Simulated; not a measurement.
## NbB2 under changes of volume

One of the cells (9.089 Å³/atom); the others are scaled copies at fixed shape and fractional positions:

```
CELL_PARAMETERS angstrom
3.08600 0.00000 0.00000
-1.54300 2.67255 0.00000
0.00000 0.00000 3.30600
ATOMIC_POSITIONS crystal
Nb 0.00000 0.00000 0.00000
B 0.66667 0.33333 0.50000
B 0.33333 0.66667 0.50000
```

```yaml
Program: an electronic-structure code
Functional: PBE
Potentials_or_basis: built-in PAW
Cutoff: "420 eV (not typed: the program's choice for these potentials)"
k_mesh: 10 × 10 × 8
Occupations: fermi-dirac, width 0.05 eV
Spin: no spin polarisation
```

| volume (Å³/atom) | energy over the lowest point (meV/atom) | pressure (GPa) |
| --- | --- | --- |
| 8.543 | ? | ? |
| 8.725 | 33.32 | 20.2 |
| 8.907 | 14.61 | 12.9 |
| 9.089 | 3.75 | 6.4 |
| 9.271 | 0.00 | 0.4 |
| 9.452 | 2.69 | -5.0 |
| 9.634 | 11.24 | -9.9 |

Question: What does the run at 8.543 Å³/atom give?

Answer: Energy over the lowest point 60.67 meV/atom; pressure 28.2 GPa.

Worked out: A Birch-Murnaghan fit of order 3 (a polynomial in V^(-2/3)) to the other rows has its minimum at 9.28 Å³/atom with B0 = V·E''(V) = 288 GPa and B' = 3.9 at fixed shape and positions, which overstates the stiffness. It gives 60.68 meV/atom at 8.543 Å³/atom, against the run's 60.67, and -dE/dV = 28.2 GPa, against 28.2.

Energies are extrapolated to zero smearing.

Time and hardware: 7 timed runs behind this (PBE single point; inputs of 3 atoms) needed 1.8 to 2.5 s of wall time each (median 1.9 s), on one thread of Intel Xeon at 2.3 GHz. Launch command: `dft run input.yaml --threads 1 --pin off --max-ram 3584MiB --backend cpu --events-out ev --progress --plain --runs-dir out`. The hosts were shared with other jobs. The program was a development build.
